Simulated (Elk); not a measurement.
## Br: computed DOS

```
Br
1.0
    -1.42349    1.42349    3.57752
     1.42349   -1.42349    3.57752
     1.42349    1.42349   -3.57752
Br
1
Direct
  0.00000 0.00000 0.00000
```

The cell is the one relaxed in the Materials Project (mp-1010048), not relaxed further here; entries there can be hypothetical.

Computed with DFT, PBE, all-electron APW+lo, Dirac cores, scalar-relativistic bands in Elk 11.2.3 with local patches.

Sampling and basis: a Γ-centred 16×16×16 k mesh, Fermi–Dirac smearing of 0.0272 eV, R·Kmax = 8 on the mean sphere radius, lmax = 10, no spin polarisation; no run of a second program bears this one out, and levels, gaps and moments can depend on Elk's basis and start.

States per eV and cell, averaged over 0.6 eV, from -6.1 to 6.4 eV, with energies (bin centres) from the Fermi level; empty bins are left out. The partial columns, the largest 4 alone, are parts inside the muffin-tin spheres by angular momentum, or the part between the spheres (interstitial), summed over atoms of an element.

| E (eV) | total | Br p | interstitial | Br d | Br s |
| --- | --- | --- | --- | --- | --- |
| -5.9 | 0.11 | 0.07 | 0.04 | 0.00 | 0.00 |
| -5.3 | 0.53 | 0.34 | 0.18 | 0.00 | 0.00 |
| -4.8 | 0.72 | 0.47 | 0.23 | 0.00 | 0.01 |
| -4.2 | 0.88 | 0.58 | 0.28 | 0.01 | 0.01 |
| -3.6 | 0.84 | 0.54 | 0.28 | 0.01 | 0.01 |
| -3.0 | 0.78 | 0.52 | 0.24 | 0.01 | 0.01 |
| -2.4 | 1.05 | 0.72 | 0.31 | 0.01 | 0.01 |
| -1.9 | 1.45 | 1.04 | 0.39 | 0.01 | 0.01 |
| -1.3 | 1.10 | 0.81 | 0.27 | 0.01 | 0.01 |
| -0.7 | 0.85 | 0.64 | 0.19 | 0.01 | 0.01 |
| -0.1 | 0.47 | 0.37 | 0.09 | 0.01 | 0.01 |
| 0.5 | 0.61 | 0.50 | 0.10 | 0.01 | 0.01 |
| 1.0 | 0.64 | 0.54 | 0.09 | 0.00 | 0.00 |
| 1.6 | 0.33 | 0.28 | 0.04 | 0.00 | 0.00 |
| 2.2 | 0.01 | 0.01 | 0.00 | 0.00 | 0.00 |
| 5.7 | 0.07 | 0.00 | 0.05 | 0.01 | 0.00 |
| 6.2 | 0.22 | 0.01 | 0.16 | 0.04 | 0.01 |

Problem. Which of the resolved shells contributes most within 0.3 eV of the Fermi level?

Solution. Br p, with 79 % of all states there; Br s follows with 2 %.

The Elk run behind this took 95 s (wall time) on one thread (processor not recorded).
